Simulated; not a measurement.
# InP: band structure with r2SCAN

**Measured values to compare with.**

From a printed reference work, data compilation, for a bulk crystal of InP at 1.6 K: band gap 1.4236 eV (direct).

Crystal: InP.

```xyz
2
Lattice="0.0000 2.9305 2.9305 2.9305 0.0000 2.9305 2.9305 2.9305 0.0000" Properties=species:S:1:pos:R:3 pbc="T T T"
In    0.0000    0.0000    0.0000
P     4.3957    4.3957    4.3957
```

```yaml
Program: an electronic-structure code
Task: band structure
Functional: r2SCAN
Potentials_or_basis: all-electron LAPW, scalar-relativistic
Cutoff: 245 eV (chosen from the basis error)
Basis_error_allowed: 0.001 eV/atom
k_mesh: 8 × 8 × 8
Occupations: fermi-dirac, width 0.05 eV
Spin: no spin polarisation
```

```json
{"Pressure": "1.7 GPa", "Band gap on the k mesh": "1.16 eV, direct", "Band gap along the path": "1.16 eV, direct"}
```

Levels at the corners of the path, in eV from the valence-band top:
```tsv
point	band 13	band 14	band 15	band 16	band 17	band 18	band 19	band 20	band 21
Γ	-14.55	-12.00	0.00	0.00	0.00	1.16	4.43	4.43	4.43
X	-14.51	-9.52	-5.87	-2.41	-2.41	2.01	2.54	9.88	10.29
W	-14.53	-9.44	-5.71	-3.06	-3.00	4.58	4.79	6.04	6.58
K	-14.53	-9.53	-5.72	-3.41	-2.01	2.64	4.75	8.00	8.02
Γ	-14.55	-12.00	0.00	0.00	0.00	1.16	4.43	4.43	4.43
L	-14.54	-10.20	-5.88	-1.01	-1.01	1.86	5.15	5.15	7.55
U	-14.53	-9.53	-5.72	-3.41	-2.01	2.64	4.75	8.00	8.02
W	-14.53	-9.44	-5.71	-3.06	-3.00	4.58	4.79	6.04	6.58
```

It took 16 s on 1 thread of Arm Neoverse V2, on a shared host, peak memory 0.32 GiB.

Measured gap of InP: 1.4236 eV (direct; 1.6 K; a printed reference work, data compilation). This calculation gives 1.16 eV (-0.26 eV). Spin-orbit coupling on In is left out. The value is that of r2SCAN, without temperature or zero-point motion.

Caveat: spin-orbit coupling is left out, which moves the levels of the heavy elements.
